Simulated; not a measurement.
Level of theory: DFT PBE, scalar-relativistic, plane waves, PAW. All cells share a 420 eV cutoff and Γ-centred k meshes spaced at most about 0.3 Å⁻¹ (about 0.25 or finer for metals, 2π included). No spin polarisation.

Temperature and zero-point effects are left out.

Two relaxed structures of ZrAs2:

A.

```yaml
crystal:
  lattice:
    - [4.95299, 0.00000, 0.00000]
    - [-2.47649, 4.28941, 0.00000]
    - [0.00000, 0.00000, 5.43002]
  atoms:
    - { symbol: Zr, position: [0.33333, 0.66667, 0.25000] }
    - { symbol: Zr, position: [0.66667, 0.33333, 0.75000] }
    - { symbol: As, position: [0.33333, 0.66667, 0.75000] }
    - { symbol: As, position: [0.66667, 0.33333, 0.25000] }
    - { symbol: As, position: [0.00000, 0.00000, 0.00000] }
    - { symbol: As, position: [0.00000, 0.00000, 0.50000] }
```

B.

```yaml
crystal:
  lattice:
    - [-1.78543, 1.78543, 4.37027]
    - [1.78543, -1.78543, 4.37027]
    - [1.78543, 1.78543, -4.37027]
  atoms:
    - { symbol: Zr, position: [0.00000, 0.00000, 0.00000] }
    - { symbol: As, position: [0.34181, 0.34181, 0.00000] }
    - { symbol: As, position: [0.65819, 0.65819, 0.00000] }
```

Task: Which would you expect to be lower, and how large is the difference?

Result: B is lower, by 212 meV/atom. A has the Ni2In type, space group P6_3/mmc (No. 194), 19.2 Å³/atom and no gap on its mesh; B has space group I4/mmm (No. 139), 18.6 Å³/atom and no gap. Counting As atoms around Zr (those within 1.25 times the shortest such distance or 1.15 times the sum of covalent radii, 1.27 where that leaves under three; a plus sign parts nearer from farther groups), A has Zr 5+6 and B has Zr 10. The denser one is the lower, and pressure would at first widen the difference. Both come from invented guesses. The lowest form computed isn't among them: it has space group Pnma (No. 62), 19.3 Å³/atom, is reached from a cell as deposited in COD and lies 123 meV/atom below the best shown.

Cells relaxed within their symmetry can be saddle points. Some candidate types were left out of the draw beforehand, so a known form may be missing.
